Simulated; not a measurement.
**TiSi: how the energy converges with the cutoff**

TiSi, P1, a = 3.809 Å, b = 2.815 Å, c = 2.759 Å, α, β, γ = 80.4°, 89.8°, 89.9°. The program: PBE, PAW, cutoff varied, Γ-centred 8×10×10 mesh on 2 atoms, Gaussian smearing 0.10 eV; no spin polarisation. Single points at one geometry with displaced atoms, the cutoff alone changed; ΔE is the energy at zero smearing over the run at 600 eV. The runs up to 350 eV lie under the cutoff recommended for these PAW datasets.

```tsv
cutoff (eV)	ΔE (meV/atom)
200	2819.79
250	509.62
300	72.82
350	6.46
420	?
```

Q: Assume ΔE falls exponentially with the cutoff, fit y = ln ΔE against x, the cutoff in eV, to the other rows, and predict the missing value.

A: y = 7.944, 6.234, 4.288, 1.866. Means x = 275.0, y = 5.0830; Σ(Δx)² = 12500, ΣΔxΔy = -504.5; the slope is their ratio. y = 16.18 − 0.04036 x, a factor of ten per 57 eV. At 420 eV this gives ΔE = 0.46 meV/atom. The run gave 0.82, a ratio of 0.56. Between neighbouring rows the decay runs from a factor of ten per 48 eV to one per 78 eV, so one exponential is only a rough guide.

Cost: 6 runs of about 1.3 core-minutes in all, on Intel Xeon Platinum 8259CL (Skylake/Cascade Lake) (shared hosts).